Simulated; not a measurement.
# Al2O3 with Br replacing O: field gradients at two levels of theory

Cell: a supercell of Al2O3 (space group Pbcn) built from a Materials Project structure (computed, not necessarily an observed phase), with the ions relaxed around the defect (PBE).

```cif
data_Al16BrO23
_symmetry_space_group_name_H-M 'C2'
_symmetry_Int_Tables_number 5
_cell_length_a 9.9708
_cell_length_b 9.6939
_cell_length_c 8.6673
_cell_angle_alpha 90.000
_cell_angle_beta 125.114
_cell_angle_gamma 90.000
loop_
_atom_site_label
_atom_site_type_symbol
_atom_site_symmetry_multiplicity
_atom_site_Wyckoff_symbol
_atom_site_fract_x
_atom_site_fract_y
_atom_site_fract_z
Al1 Al 4 c 0.4216 0.2466 0.6134
Al2 Al 4 c 0.9018 0.2535 0.6018
Al5 Al 4 c 0.2453 0.2414 0.8331
Al6 Al 4 c 0.8027 0.2550 0.8853
Al9 Al 4 c 0.3370 0.4973 0.3993
Al10 Al 4 c 0.8362 0.5061 0.3862
Al13 Al 4 c 0.4374 0.5089 0.1141
Al14 Al 4 c 0.9440 0.5006 0.1098
O17 O 4 c 0.2505 0.3207 0.3490
O18 O 4 c 0.7526 0.3251 0.3570
O21 O 4 c 0.4202 0.6835 0.1635
O22 O 4 c 0.3956 0.1721 0.1612
O25 O 4 c 0.5042 0.4298 0.6535
O26 O 4 c 0.0063 0.4264 0.6568
O29 O 4 c 0.8344 0.5712 0.8373
O30 O 4 c 0.8505 0.0717 0.8498
Br Br 2 a 0.5000 0.3232 0.0000
O34 O 2 a 0.0000 0.3559 0.0000
O35 O 2 b 0.5000 0.6547 0.5000
O36 O 2 b 0.5000 0.1486 0.5000
O37 O 4 c 0.7535 0.3981 0.0020
O39 O 4 c 0.7522 0.6006 0.5003
```

One atom of each set is listed; the run and its k-mesh use a cell of 40 atoms with edges of 6.95, 8.67, 8.59 Å.

First run. All values are calculated (DFT, PBE, plane waves and PAW, scalar-relativistic, 420 eV cutoff, Γ-centred 3×3×3 k-points, Fermi–Dirac smearing 0.01 eV, cell charge +1), not measured.

```csv
site,V_zz (10²¹ V/m²),η
Al2,0.73,0.24
Al5,-3.66,0.69
Al13,-2.17,0.66
Al14,-1.80,0.64
O18,-3.64,0.65
O21,-3.25,0.52
O22,-6.69,0.21
O26,-2.96,0.61
O29,-4.88,0.90
Br,-5.31,0.36
O34,-2.47,0.95
O35,-1.94,0.12
O36,-3.51,0.41
O37,3.20,0.51
```

Second run. The same atoms and settings, except that the functional is r2SCAN and the cutoff is 500 eV.

Problem. Given the first result, estimate the second.

Solution. 

| site | V_zz | η | change of V_zz |
| --- | --- | --- | --- |
| Al2 | 0.70 | 0.17 | -0.03 |
| Al5 | -3.63 | 0.71 | +0.03 |
| Al13 | -2.13 | 0.66 | +0.04 |
| Al14 | -1.79 | 0.62 | +0.01 |
| O18 | -3.75 | 0.64 | -0.11 |
| O21 | -3.31 | 0.56 | -0.06 |
| O22 | -6.97 | 0.21 | -0.28 |
| O26 | -3.07 | 0.60 | -0.11 |
| O29 | -5.03 | 0.90 | -0.15 |
| Br | -5.26 | 0.41 | +0.05 |
| O34 | -2.48 | 0.99 | -0.01 |
| O35 | -2.03 | 0.09 | -0.09 |
| O36 | -3.60 | 0.43 | -0.09 |
| O37 | 3.34 | 0.50 | +0.14 |

The largest change of V_zz is on O22, from -6.69 to -6.97. In per cent, |V_zz| changes by -4 to 0 on Al, +1 to +5 on O, -1 on Br (all sites that start above 0.5). The table leaves out 8 of the 22 sites, with |V_zz| up to 3.83; their tensors move by 0.11 at most along any direction. The statements above cover all sites.

The defect repeats with the cell of 40 atoms, so it feels its images: sites between two images don't show the values beside a lone defect, and zeros or small values of η there can come from the images' arrangement. Al and O carry a gradient in the pure host already, so the values there aren't the defect's effect alone. The relaxation keeps the site symmetry 2 of the start, so the impurity can move only along its axis; a start off the site could end lower. A uniform background compensates the cell's charge.
For the first run: The cell keeps the host's lattice, where the PBE pressure is 14 GPa (in a charged cell this depends on the convention for the mean potential).
For the second run: With these PAW files V_zz is typically within 2 to 3 % of all-electron values, but misses above 10 % occur on Al. The cell keeps the host's lattice, where the r2SCAN pressure is 7 GPa (in a charged cell this depends on the convention for the mean potential).

Time and hardware: of two timed runs behind this (inputs of 40 atoms), the shorter needed 3.5 min of wall time and the longer 6.7 min, on one thread of Arm Neoverse V1. Launch command: `dft run input.yaml --threads 1 --pin off --max-ram 3072MiB --backend cpu --events-out ev --progress --plain --runs-dir out`. The machines were shared, and the program was a development build.
